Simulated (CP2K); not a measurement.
Crystal: NbW.

```
CELL_PARAMETERS angstrom
2.79024 0.00000 0.00000
-0.91508 2.63592 0.00000
0.00000 0.00000 4.59849
ATOMIC_POSITIONS crystal
W 0.50000 0.50000 0.50000
Nb 0.00000 0.00000 0.00000
```

The cell comes from a database or a generator and needn't be the stable form of this composition.

Base run:

- Program: CP2K 2026.2
- Functional: PBE
- Dispersion: D3(BJ)
- Potentials or basis: POTENTIAL_UZH W GTH-PBE-q14, Nb GTH-PBE-q13; TZVP-MOLOPT-PBE-GTH basis
- Density cutoff: 6123 eV
- k mesh: 10 × 10 × 6
- Occupations: fermi-dirac, width 0.05 eV
- Spin: no spin polarisation

Its results: band gap on the k mesh none (metal or under the smearing width); pressure -6.4 GPa.

Problem. The run is repeated on the same cell with these changes: dispersion from D3(BJ) to rVV10. What comes out?

Solution. Band gap on the k mesh none (metal or under the smearing width); pressure -1.0 GPa.

Caveats: the basis of atomic orbitals isn't converged, which shifts pressures, moduli and gaps; pairwise dispersion overbinds metals, which lowers pressure and volume.

Run times: two timed runs behind this (inputs of 2 atoms) needed 1.9 min of wall time each, on one thread of Arm Neoverse V2. For example: PBE+D3(BJ) single point, 1.9 min. Launch command: `OMP_NUM_THREADS=1 cp2k.psmp -i nbw_scf.inp -o nbw_scf.out`. The hosts were shared, so the times are rough.
